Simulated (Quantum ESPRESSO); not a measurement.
**Fe: equation of state with rev-vdW-DF2**

Crystal: Fe.

```
CELL_PARAMETERS angstrom
-1.44300 1.44300 1.44300
1.44300 -1.44300 1.44300
1.44300 1.44300 -1.44300
ATOMIC_POSITIONS crystal
Fe 0.00000 0.00000 0.00000
```

```yaml
Program: Quantum ESPRESSO 7.5
Task: equation of state
Functional: rev-vdW-DF2
Potentials_or_basis: PseudoDojo 0.4.1 SR PBE standard
Cutoff: 1225 eV
Density_cutoff: 4898 eV
k_mesh: 13 × 13 × 13
Occupations: fermi-dirac, width 0.05 eV
Spin: collinear spin, ferromagnetic start
Starting_moments: "[3.0] μB"
Mixing_beta: 0.3
Most_SCF_iterations: 120
SCF_threshold: 2e-10 Ry
```

The equilibrium volume is 11.02 Å³/atom (rough: see the caveat) and the bulk modulus is 223 GPa (rough).

Energy against volume, from the lowest point:
| volume (Å³/atom) | energy (meV/atom) |
| --- | --- |
| 11.298 | 0.00 |
| 11.538 | 10.05 |
| 11.778 | 24.44 |
| 12.019 | 42.17 |
| 12.259 | 62.66 |
| 12.499 | 84.68 |
| 12.740 | 107.95 |

All runs of the series together: 12 min on 1 thread of Intel(R) Xeon(R) Platinum 8375C CPU @ 2.90GHz (Ice Lake), with other jobs on the host.

Caveat: the potentials were made for another functional, which shifts forces and pressure; the fit is doubtful: noisy points or a state that changes with volume; the minimum lies near or beyond the end of the volumes run.
